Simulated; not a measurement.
# NbN: single points about a listed cell

A set of self-consistent runs on NbN under random distortions, swapped elements, distortions that keep the symmetry, to map its energy surface near the listed cell.

Computed with an electronic-structure code (DFT PBE, scalar-relativistic, plane waves, PAW, unless a step's input says otherwise).

2 further runs of the same task are left out: 1 that didn't finish, 1 set aside as unsound or not needed.

### 1 The system as given

The structure is hexagonal, space group P-6m2 (No. 187). The conventional cell has a = 2.940 Å, b = 2.940 Å, c = 2.790 Å, α = 90.00°, β = 90.00°, γ = 120.00°. Nb (site symmetry -6m2) is surrounded by 6 N at 2.20 Å. Around N (site symmetry -6m2) lie 6 Nb at 2.20 Å.

Structure file:

```
CELL_PARAMETERS angstrom
2.94000 0.00000 0.00000
-1.47000 2.54611 0.00000
0.00000 0.00000 2.79000
ATOMIC_POSITIONS crystal
Nb 0.00000 0.00000 0.50000
N 0.66667 0.33333 0.00000
```

The structure comes from the Crystallography Open Database.

### 2 A change within the space group

The change: strain xx, yy, zz, yz, xz, xy = -2.2, -2.2, -0.7, +0.0, +0.0, +0.0 %.

input.yaml

```yaml
crystal:
  lattice:
    - [2.8749064153, 0.0, 0.0]
    - [-1.4374532077, 2.4897419892, 0.0]
    - [0.0, 0.0, 2.7700794]
  atoms:
    - { symbol: Nb, position: [0.0, 0.0, 0.5] }
    - { symbol: "N", position: [0.6666666667, 0.3333333333, 0.0] }
basis:
  ecutwfc: 420
kpoints:
  mp_grid: { grid: [18, 18, 16] }
hamiltonian:
  xc: pbe
scf:
  occupations: { method: gaussian, width: 0.1 }
output:
  forces: true
  stress: true
  eigenvalues: true
  write_density: true
  write_potential: true
  elf: true
  volumetric_format: npy
```

Run with:

```bash
$ dft run input.yaml --threads 1 --pin off --max-ram 1331MiB --backend cpu --events-out ev --progress --plain --runs-dir out
```

What it wrote:

```text
Warning: RAYON_NUM_THREADS=1 ignored (pool sized by the plan → 1); use --threads N
Engine: dft, x86_64-unknown-linux-gnu
Pseudopotentials: kind: paw
Pseudopotential: Nb, paw, valence charge 13, recommended cutoff 420 eV (normal), Nb.paw
Pseudopotential: N, paw, valence charge 5, recommended cutoff 420 eV (normal), N.paw
Functional definition: PBE
  parameter kappa = 0.804
  parameter beta = 0.06672455060314922
  exchange = pbe_x(kappa = kappa, mu = beta*pi^2/3)
  correlation = pbe_c(beta = beta)
Crystal: 2 atoms, lattice volume = 19.828 Å³
Basis set: ecut = 420 eV, 405 PW (Γ), exchange–correlation on 40×40×40 points (8 copies of the dense FFT grid, shifted against one another)
Bands: 13, of which v1, the nominal top of the filled ones, is band 9 counted from 1 (8 counted from 0)
Symmetry: 12 space group operations
Space group: P-6m2 (ITA 187), of the structure as read, at distance tolerance 2.7e-5 Å
k-points: 333 of 5184 (time reversal used)
Non-local potential: Nb, projectors of the file, l = 0: 3, l = 1: 2, l = 2: 2, l = 3: 1
Non-local potential: N, projectors of the file, l = 0: 2, l = 1: 2, l = 2: 1
PAW form: soft (Blöchl's): semilocal exchange-correlation on the pseudo side does not see the compensation charge
PAW one-centre angular grid: Nb, 590 points (default); XC on 64 Gauss nodes
PAW one-centre angular grid: N, 110 points (default); XC on 64 Gauss nodes
Initial density: superposition of atomic densities (neutral atoms: chi_scale 0, normalization atom), corrected by the library's trained network
Initial wavefunctions: pseudopotential atomic-orbital guess
Functional: x = pbe(κ = 0.804, μ = 0.2195149727645171), c = pbe(β = 0.06672455060314922)
SCF iter   1: F=—  HF=-4938.328441 eV  |F-HF|=—  |Δ(HF+E_count)|=         —  Δρ=8.87e-3  dr2=4.79e-3  ethr=1.77e-3  ⟨swp⟩=5.0  Hψ=21524  notcnv=0
preconditioner: auto → none  [metal: Δε(μ)=0.031 eV  Ē_g=20.077 eV  σ=0.100 eV  W_gap=0.18  n_scr=8 (ndim 8)  ℏωp=33.4 eV  f_vac=0.000  D(μ)=0.24/eV (n_scr^D=0)  sad-step TF]
SCF iter   2: F=—  HF=-4938.329729 eV  |F-HF|=—  |Δ(HF+E_count)|=   1.29e-3  Δρ=5.13e-3  dr2=1.80e-3  ethr=2.66e-5  ⟨swp⟩=2.3  Hψ=8263  notcnv=0
SCF iter   3: F=—  HF=-4938.330401 eV  |F-HF|=—  |Δ(HF+E_count)|=   6.73e-4  Δρ=4.35e-4  dr2=1.99e-5  ethr=1.00e-5  ⟨swp⟩=2.1  Hψ=6788  notcnv=0
SCF iter   4: F=—  HF=-4938.330410 eV  |F-HF|=—  |Δ(HF+E_count)|=   9.38e-6  Δρ=8.28e-5  dr2=4.83e-7  ethr=1.10e-7  ⟨swp⟩=2.0  Hψ=7228  notcnv=0
iter 5 did not close the SCF: its close was put off for the readings that it lacked (scf_convergence_deferred on its scf_iter line)
SCF iter   5: F=-4938.330411 eV  HF=-4938.330411 eV  |F-HF|=1.89e-9  |Δ(HF+E_count)|=   2.39e-7  Δρ=1.65e-5  dr2=2.44e-8  ethr=2.68e-9  ⟨swp⟩=2.0  Hψ=6053  notcnv=0
SCF iter   6: F=-4938.330411 eV  HF=-4938.330411 eV  |F-HF|=9.09e-11  |Δ(HF+E_count)|=   1.23e-8  Δρ=2.64e-6  dr2=7.31e-10  ethr=1.35e-10  ⟨swp⟩=5.5  Hψ=24049  notcnv=0
SCF 1 converged in 6 iterations: F = -4938.330411 eV  dr2 = 7.31e-10
SCF converged after 6 iterations
Free energy (F): -4938.330411 eV
Harris-Foulkes:  -4938.330411 eV  (|F-HF|=9.09e-11)
Internal energy: -4938.329230 eV  (E = F + TS)
E sigma→0 (E₀):  -4938.329820 eV
Entropy (-TS):   -0.001181 eV (-0.591 meV/atom)
Fermi energy:    21.196389 eV
--- Per-component energies (eV) ---
  E_band       = 13.490948
  E_kinetic    = 535.684741
  E_local      = -689.965870  (includes V_loc(G=0)·N_el)
  E_nonlocal   = 163.747286
  E_hartree    = 212.586436
  E_xc         = -239.519321
  E_vxc        = -294.653087  (∫ρ·V_xc dr)
  E_paw        = -3200.554187  (= ΣΔE_a)
  E_vpaw       = -126.494507  (= ΣTr[D̂ρ^β])
  E_aug_tail   = 0.000107  (compensation charges beyond the density's cutoff)
  E_ewald      = -1720.308422
  E_smearing   = -0.001181  (= −TS)
  E_closure    = 0.000000  (closes the sum)
  Σ components = -4938.330411   (vs F -4938.330411, Δ=0.00e0)
--- Forces (eV/Å), atoms counted from 1 ---
  atom   1  Nb     0.00000000    -0.00000000     0.00000000
  atom   2  N      0.00000000    -0.00000000     0.00000000
  max |Σ_I F_I| component: 4.44e-16 eV/Å
--- Stress (GPa, compression-positive) ---
       34.700278      -0.000000       0.000000
       -0.000000      34.700278       0.000000
        0.000000       0.000000      46.843331
  P = ⅓ Tr σ = 38.7480 GPa (387.480 kbar)
--- Band table (eV; the first three rows and the last of 333) ---
  k-point 0: bands = ["-34.2886", "-9.8928", "-9.6825", "-9.6825", "3.8851", "16.3613", "16.3613", "16.8519", "18.7041", "24.7717", "24.7717", "24.9355", "24.9355"]
  k-point 1: bands = ["-34.2820", "-9.9606", "-9.6770", "-9.6770", "3.9782", "16.3956", "16.3956", "16.7134", "18.8273", "24.0167", "24.0167", "25.0942", "25.5347"]
  k-point 2: bands = ["-34.2631", "-10.1499", "-9.6614", "-9.6614", "4.2439", "16.2935", "16.4939", "16.4939", "19.2320", "23.1540", "23.1540", "25.3946", "25.9256"]
  k-point 332: bands = ["-33.8735", "-10.9461", "-10.5568", "-10.4255", "5.2966", "12.5610", "14.8208", "17.8920", "20.9342", "25.5046", "25.9955", "27.8000", "28.9763"]
```

Wall time 21 s (1 thread of an x86-64 CPU, shared host); peak memory 0.4 GiB.

Density in a lattice plane of the grid's cell (edges 2.87 and 2.77 Å, at 0.333 of the third edge), which holds N.

Ten even steps from ' ' (0.21 e/Å³) to '@' (3.61 e/Å³):
```
                  ..::--++##@@@@@@@@@@##++--::..
                  ..::--++**%%@@@@@@%%**++--::..
                  ....::--++**######**++--::....
                    ....::--====++====--::....  
                      ....::::::--::::::....    
        ..              ..................      
  ..............                                
....::::::::::....                              
..::::------::::....                          ..
..::::------::::....                          ..
..::::------::::....                          ..
....::::::::::....                              
  ..............                                
        ..              ..................      
                      ....::::::--::::::....    
                    ....::--====++====--::....  
                  ....::--++**######**++--::....
                  ..::--++**%%@@@@@@%%**++--::..
                  ..::--++##@@@@@@@@@@##++--::..
                  ..::==**%%@@@@@@@@@@%%**==::..
```
Columns run along the first of these edges and rows up along the second, over one cell in 24 and 20 even steps from the bottom left corner. Atoms in the plane (fractional): N at (0.67, 0.00).

ELF in the same plane.

Ten even steps from '0' (0.01) to '9' (0.79):
```
642111246899974212479998
532111235799986545689997
421101124689999888999986
211101112468999999999864
211111112346899999997643
122222221234578888875432
233444332222345666543222
345555543222223343322222
456676654221112222211122
456777654321111111111123
456676654221112222211122
345555543222223343322222
233444332222345666543222
122222221234578888875432
211111112346899999997643
211101112468999999999864
421101124689999888999986
532111235799986545689997
642111246899974212479998
753111357899863101368998
```
Columns run along the first of these edges and rows up along the second, over one cell in 24 and 20 even steps from the bottom left corner. Atoms in the plane (fractional): N at (0.67, 0.00).

Both are smooth fields of the valence electrons: close to the nuclei they are not physical.

The highest ELF values outside the cores: 0.83 in the shell around N, 0.7 Å from N; 0.72 between the atoms, 1.7 Å from Nb.

### 3 A random distortion, cell strained

What differs from the listed cell: strain xx, yy, zz, yz, xz, xy = +3.6, +4.3, +4.0, +1.0, -0.5, -1.0 %; atoms moved by 0.15 Å root mean square, at most 0.15 Å.

input.yaml

```yaml
crystal:
  lattice:
    - [3.0456614975, -0.0293999797, -0.0152291895]
    - [-1.548291878, 2.6712632982, 0.0326428848]
    - [-0.0144522, 0.0274257, 2.9002608]
  atoms:
    - { symbol: Nb, position: [0.0125607086, -0.0434976779, 0.4972580645] }
    - { symbol: "N", position: [0.6541059581, 0.3768310112, 0.0027419355] }
basis:
  ecutwfc: 420
kpoints:
  mp_grid: { grid: [14, 14, 12] }
hamiltonian:
  xc: pbe
scf:
  occupations: { method: gaussian, width: 0.1 }
output:
  forces: true
  stress: true
  eigenvalues: true
```

Run with:

```bash
$ dft run input.yaml --threads 1 --pin off --max-ram 1331MiB --backend cpu --events-out ev --progress --plain --runs-dir out
```

What it wrote:

```text
Warning: RAYON_NUM_THREADS=1 ignored (pool sized by the plan → 1); use --threads N
[... 9 set-up lines as earlier in the session ...]
Crystal: 2 atoms, lattice volume = 23.461 Å³
Basis set: ecut = 420 eV, 435 PW (Γ), exchange–correlation on 48×48×40 points (8 copies of the dense FFT grid, shifted against one another)
Bands: 13, of which v1, the nominal top of the filled ones, is band 9 counted from 1 (8 counted from 0)
Symmetry: 1 space group operations
Space group: P1 (ITA 1), of the structure as read, at distance tolerance 2.9e-5 Å
k-points: 1180 of 2352 (time reversal used)
[... 8 set-up lines as earlier in the session ...]
SCF iter   1: F=—  HF=-4938.048096 eV  |F-HF|=—  |Δ(HF+E_count)|=         —  Δρ=8.27e-3  dr2=1.04e-2  ethr=1.77e-3  ⟨swp⟩=5.2  Hψ=76296  notcnv=0
preconditioner: auto → none  [metal: Δε(μ)=0.004 eV  Ē_g=9.439 eV  σ=0.100 eV  W_gap=0.02  n_scr=8 (ndim 8)  ℏωp=24.2 eV  f_vac=0.000  D(μ)=0.31/eV (n_scr^D=0)  sad-step TF]
SCF iter   2: F=—  HF=-4938.048015 eV  |F-HF|=—  |Δ(HF+E_count)|=   8.12e-5  Δρ=5.04e-3  dr2=4.25e-3  ethr=5.76e-5  ⟨swp⟩=1.7  Hψ=27790  notcnv=0
SCF iter   3: F=—  HF=-4938.047805 eV  |F-HF|=—  |Δ(HF+E_count)|=   2.10e-4  Δρ=5.64e-4  dr2=5.95e-5  ethr=2.36e-5  ⟨swp⟩=2.6  Hψ=21584  notcnv=0
SCF iter   4: F=—  HF=-4938.047801 eV  |F-HF|=—  |Δ(HF+E_count)|=   4.60e-6  Δρ=1.64e-4  dr2=2.80e-6  ethr=3.31e-7  ⟨swp⟩=2.0  Hψ=24768  notcnv=0
SCF iter   5: F=—  HF=-4938.047801 eV  |F-HF|=—  |Δ(HF+E_count)|=   6.84e-7  Δρ=4.55e-5  dr2=1.97e-7  ethr=1.55e-8  ⟨swp⟩=2.6  Hψ=23964  notcnv=0
SCF iter   6: F=-4938.047801 eV  HF=-4938.047801 eV  |F-HF|=8.01e-9  |Δ(HF+E_count)|=   4.82e-8  Δρ=1.16e-5  dr2=1.89e-8  ethr=5.56e-10  ⟨swp⟩=4.4  Hψ=55958  notcnv=0
SCF 1 converged in 6 iterations: F = -4938.047801 eV  dr2 = 1.89e-8
SCF converged after 6 iterations
Free energy (F): -4938.047801 eV
Harris-Foulkes:  -4938.047801 eV  (|F-HF|=8.01e-9)
Internal energy: -4938.046252 eV  (E = F + TS)
E sigma→0 (E₀):  -4938.047027 eV
Entropy (-TS):   -0.001549 eV (-0.775 meV/atom)
Fermi energy:    17.647473 eV
--- Per-component energies (eV) ---
  E_band       = -48.533670
  E_kinetic    = 523.537971
  E_local      = -819.398040  (includes V_loc(G=0)·N_el)
  E_nonlocal   = 163.274184
  E_hartree    = 249.416387
  E_xc         = -235.755380
  E_vxc        = -289.577964  (∫ρ·V_xc dr)
  E_paw        = -3199.607214  (= ΣΔE_a)
  E_vpaw       = -125.200324  (= ΣTr[D̂ρ^β])
  E_aug_tail   = 0.000100  (compensation charges beyond the density's cutoff)
  E_ewald      = -1619.514261
  E_smearing   = -0.001549  (= −TS)
  E_closure    = 0.000000  (closes the sum)
  Σ components = -4938.047801   (vs F -4938.047801, Δ=0.00e0)
--- Forces (eV/Å), atoms counted from 1 ---
  atom   1  Nb    -1.37026857     1.98648518    -0.04314346
  atom   2  N      1.37027733    -1.98645471     0.04314245
  max |Σ_I F_I| component: 3.05e-5 eV/Å
--- Stress (GPa, compression-positive) ---
      -13.614910       2.067174      -0.561222
        2.067175     -13.970921      -2.298283
       -0.561224      -2.298283       0.749122
  P = ⅓ Tr σ = -8.9456 GPa (-89.456 kbar)
--- Band table (eV; the first three rows and the last of 1180) ---
  k-point 0: bands = ["-38.1647", "-13.9198", "-13.8260", "-13.7999", "1.1899", "12.9956", "13.6278", "14.4035", "15.1151", "18.6348", "19.7460", "20.1339", "20.6358"]
  k-point 1: bands = ["-38.1581", "-13.9926", "-13.8197", "-13.7929", "1.3092", "13.0005", "13.5674", "14.0942", "15.4554", "18.3236", "19.3476", "20.3587", "20.9985"]
  k-point 2: bands = ["-38.1398", "-14.1860", "-13.8040", "-13.7733", "1.6414", "12.6183", "13.6178", "13.7101", "16.1767", "17.7370", "19.1837", "19.8154", "21.8526"]
  k-point 1179: bands = ["-37.9717", "-14.7267", "-14.4472", "-13.8478", "3.1648", "10.6486", "11.3128", "11.7441", "18.5880", "20.7604", "21.0580", "21.8545", "24.3093"]
```

Wall time 61 s (1 thread of an x86-64 CPU, shared host); peak memory 0.72 GiB.

### 4 Substitution of an element, cell strained: Nb → Ta, first probe

What differs from the listed cell: Ta takes all sites of Nb, and lengths are scaled by 1.015 as a first guess of the size; strain xx, yy, zz, yz, xz, xy = -4.3, -4.3, +4.7, +0.0, +0.0, +0.0 %.

input.yaml

```yaml
crystal:
  lattice:
    - [2.8555752156, 0.0, 0.0]
    - [-1.4277876078, 2.4730006792, 0.0]
    - [0.0, 0.0, 2.9648311116]
  atoms:
    - { symbol: Ta, position: [0.0, 0.0, 0.5] }
    - { symbol: "N", position: [0.6666666667, 0.3333333333, 0.0] }
basis:
  ecutwfc: 420
kpoints:
  mp_grid: { grid: [9, 9, 6] }
hamiltonian:
  xc: pbe
scf:
  occupations: { method: gaussian, width: 0.1 }
output:
  forces: true
  stress: true
  eigenvalues: true
```

Run with:

```bash
$ dft run input.yaml --threads 1 --pin off --max-ram 1331MiB --backend cpu --events-out ev --progress --plain --runs-dir out
```

What it wrote:

```text
[... 32 lines left out ...]
SCF 1 converged in 6 iterations: F = -10318.402479 eV  dr2 = 1.93e-10
SCF converged after 6 iterations
Free energy (F): -10318.402479 eV
Harris-Foulkes:  -10318.402479 eV  (|F-HF|=1.27e-11)
Internal energy: -10318.401423 eV  (E = F + TS)
E sigma→0 (E₀):  -10318.401951 eV
Entropy (-TS):   -0.001056 eV (-0.528 meV/atom)
Fermi energy:    21.123110 eV
--- Per-component energies (eV) ---
  E_band       = -40.699386
  E_kinetic    = 501.705542
  E_local      = -579.526194  (includes V_loc(G=0)·N_el)
  E_nonlocal   = 60.247452
  E_hartree    = 196.675425
  E_xc         = -280.714818
  E_vxc        = -283.385221  (∫ρ·V_xc dr)
  E_paw        = -8524.575119  (= ΣΔE_a)
  E_vpaw       = -133.091969  (= ΣTr[D̂ρ^β])
  E_aug_tail   = 0.000191  (compensation charges beyond the density's cutoff)
  E_ewald      = -1692.213901
  E_smearing   = -0.001056  (= −TS)
  E_closure    = 0.000000  (closes the sum)
  Σ components = -10318.402479   (vs F -10318.402479, Δ=0.00e0)
--- Forces (eV/Å), atoms counted from 1 ---
  atom   1  Ta     0.00000000     0.00000000     0.00000000
  atom   2  N      0.00000000    -0.00000000     0.00000000
  max |Σ_I F_I| component: 2.04e-16 eV/Å
--- Stress (GPa, compression-positive) ---
       26.872957       0.000000      -0.000000
        0.000000      26.872957       0.000000
       -0.000000       0.000000      -9.375688
  P = ⅓ Tr σ = 14.7901 GPa (147.901 kbar)
--- Band table (eV; the first three rows and the last of 48) ---
  k-point 0: bands = ["-47.5224", "-13.9863", "-13.4900", "-13.4900", "2.9788", "16.3456", "16.6559", "16.6559", "17.5978", "23.8168", "24.2607", "24.2607", "24.9853"]
  k-point 1: bands = ["-47.5132", "-14.1906", "-13.4751", "-13.4751", "3.5183", "14.7210", "16.8636", "16.8636", "19.0017", "22.6078", "22.6078", "24.6472", "25.7708"]
  k-point 2: bands = ["-47.4948", "-14.5776", "-13.4452", "-13.4452", "4.7655", "12.4838", "17.3067", "17.3067", "21.1661", "21.1661", "21.2253", "25.2431", "25.2431"]
  k-point 47: bands = ["-47.3652", "-14.3876", "-14.3310", "-14.2529", "5.1100", "12.6049", "14.4022", "16.8920", "20.3771", "25.7505", "26.0424", "27.4978", "28.4949"]
```

Wall time 2.9 s (1 thread of an x86-64 CPU, shared host); peak memory 0.31 GiB.

### 5 One element swapped, cell strained: Nb → Ta

Edit input.yaml of step 4 so:

```diff
@@ -11,3 +11,3 @@
 kpoints:
-  mp_grid: { grid: [9, 9, 6] }
+  mp_grid: { grid: [18, 18, 14] }
 hamiltonian:
```

Run with:

```bash
$ dft run input.yaml --threads 1 --pin off --max-ram 1331MiB --backend cpu --events-out ev --progress --plain --runs-dir out
```

What it wrote:

```text
Warning: RAYON_NUM_THREADS=1 ignored (pool sized by the plan → 1); use --threads N
[... 2 set-up lines as earlier in the session ...]
Pseudopotential: Ta, paw, valence charge 13, recommended cutoff 420 eV (normal), Ta.paw
[... 6 set-up lines as earlier in the session ...]
Crystal: 2 atoms, lattice volume = 20.937 Å³
Basis set: ecut = 420 eV, 405 PW (Γ), exchange–correlation on 40×40×40 points (8 copies of the dense FFT grid, shifted against one another)
Bands: 13, of which v1, the nominal top of the filled ones, is band 9 counted from 1 (8 counted from 0)
[... 1 set-up line as earlier in the session ...]
Space group: P-6m2 (ITA 187), of the structure as read, at distance tolerance 2.8e-5 Å
k-points: 296 of 4536 (time reversal used)
Non-local potential: Ta, projectors of the file, l = 0: 3, l = 1: 2, l = 2: 2, l = 3: 1
[... 2 set-up lines as earlier in the session ...]
PAW one-centre angular grid: Ta, 590 points (default); XC on 64 Gauss nodes
[... 4 set-up lines as earlier in the session ...]
SCF iter   1: F=—  HF=-10318.403887 eV  |F-HF|=—  |Δ(HF+E_count)|=         —  Δρ=8.74e-3  dr2=7.29e-3  ethr=1.77e-3  ⟨swp⟩=5.7  Hψ=19398  notcnv=0
preconditioner: auto → none  [metal: Δε(μ)=0.047 eV  Ē_g=11.205 eV  σ=0.100 eV  W_gap=0.26  n_scr=8 (ndim 8)  ℏωp=25.7 eV  f_vac=0.000  D(μ)=0.06/eV (n_scr^D=0)  sad-step TF]
SCF iter   2: F=—  HF=-10318.404997 eV  |F-HF|=—  |Δ(HF+E_count)|=   1.11e-3  Δρ=5.31e-3  dr2=3.24e-3  ethr=4.05e-5  ⟨swp⟩=1.9  Hψ=7006  notcnv=0
SCF iter   3: F=—  HF=-10318.405116 eV  |F-HF|=—  |Δ(HF+E_count)|=   1.19e-4  Δρ=7.46e-4  dr2=4.65e-5  ethr=1.80e-5  ⟨swp⟩=2.4  Hψ=6016  notcnv=0
SCF iter   4: F=—  HF=-10318.405091 eV  |F-HF|=—  |Δ(HF+E_count)|=   2.48e-5  Δρ=1.48e-4  dr2=1.44e-6  ethr=2.59e-7  ⟨swp⟩=2.0  Hψ=6308  notcnv=0
iter 5 did not close the SCF: its close was put off for the readings that it lacked (scf_convergence_deferred on its scf_iter line)
SCF iter   5: F=-10318.405091 eV  HF=-10318.405091 eV  |F-HF|=3.61e-8  |Δ(HF+E_count)|=   2.20e-7  Δρ=1.93e-5  dr2=6.45e-8  ethr=8.00e-9  ⟨swp⟩=2.7  Hψ=6126  notcnv=0
SCF iter   6: F=-10318.405091 eV  HF=-10318.405091 eV  |F-HF|=5.93e-10  |Δ(HF+E_count)|=   6.41e-9  Δρ=3.79e-6  dr2=1.44e-9  ethr=3.58e-10  ⟨swp⟩=2.2  Hψ=13969  notcnv=0
SCF 1 converged in 6 iterations: F = -10318.405091 eV  dr2 = 1.44e-9
SCF converged after 6 iterations
Free energy (F): -10318.405091 eV
Harris-Foulkes:  -10318.405091 eV  (|F-HF|=5.93e-10)
Internal energy: -10318.404804 eV  (E = F + TS)
E sigma→0 (E₀):  -10318.404948 eV
Entropy (-TS):   -0.000287 eV (-0.144 meV/atom)
Fermi energy:    20.826168 eV
--- Per-component energies (eV) ---
  E_band       = -40.713912
  E_kinetic    = 501.697741
  E_local      = -579.510831  (includes V_loc(G=0)·N_el)
  E_nonlocal   = 60.245229
  E_hartree    = 196.664732
  E_xc         = -280.713481
  E_vxc        = -283.383533  (∫ρ·V_xc dr)
  E_paw        = -8524.574484  (= ΣΔE_a)
  E_vpaw       = -133.091349  (= ΣTr[D̂ρ^β])
  E_aug_tail   = 0.000191  (compensation charges beyond the density's cutoff)
  E_ewald      = -1692.213901
  E_smearing   = -0.000287  (= −TS)
  E_closure    = -0.000000  (closes the sum)
  Σ components = -10318.405091   (vs F -10318.405091, Δ=0.00e0)
--- Forces (eV/Å), atoms counted from 1 ---
  atom   1  Ta     0.00000000    -0.00000000     0.00000000
  atom   2  N      0.00000000    -0.00000000     0.00000000
  max |Σ_I F_I| component: 2.22e-16 eV/Å
--- Stress (GPa, compression-positive) ---
       26.543604       0.000000      -0.000000
        0.000000      26.543604       0.000000
       -0.000000       0.000000      -8.868637
  P = ⅓ Tr σ = 14.7395 GPa (147.395 kbar)
--- Band table (eV; the first three rows and the last of 296) ---
  k-point 0: bands = ["-47.5240", "-13.9838", "-13.4934", "-13.4934", "2.9794", "16.3453", "16.6553", "16.6553", "17.5980", "23.8178", "24.2590", "24.2590", "24.9856"]
  k-point 1: bands = ["-47.5222", "-14.0249", "-13.4904", "-13.4904", "3.0835", "15.8974", "16.6956", "16.6956", "17.9876", "23.7011", "23.7011", "23.9862", "25.3834"]
  k-point 2: bands = ["-47.5171", "-14.1384", "-13.4822", "-13.4822", "3.3822", "15.0389", "16.8108", "16.8108", "18.7222", "22.8750", "22.8750", "24.4456", "25.7285"]
  k-point 295: bands = ["-47.3668", "-14.3850", "-14.3344", "-14.2562", "5.1106", "12.6059", "14.4006", "16.8936", "20.3743", "25.7509", "26.0431", "27.4953", "28.4952"]
```

It took 14 s on 1 thread of an x86-64 CPU, shared host; peak memory 0.4 GiB.

(Part 1 of 2 ends here.)
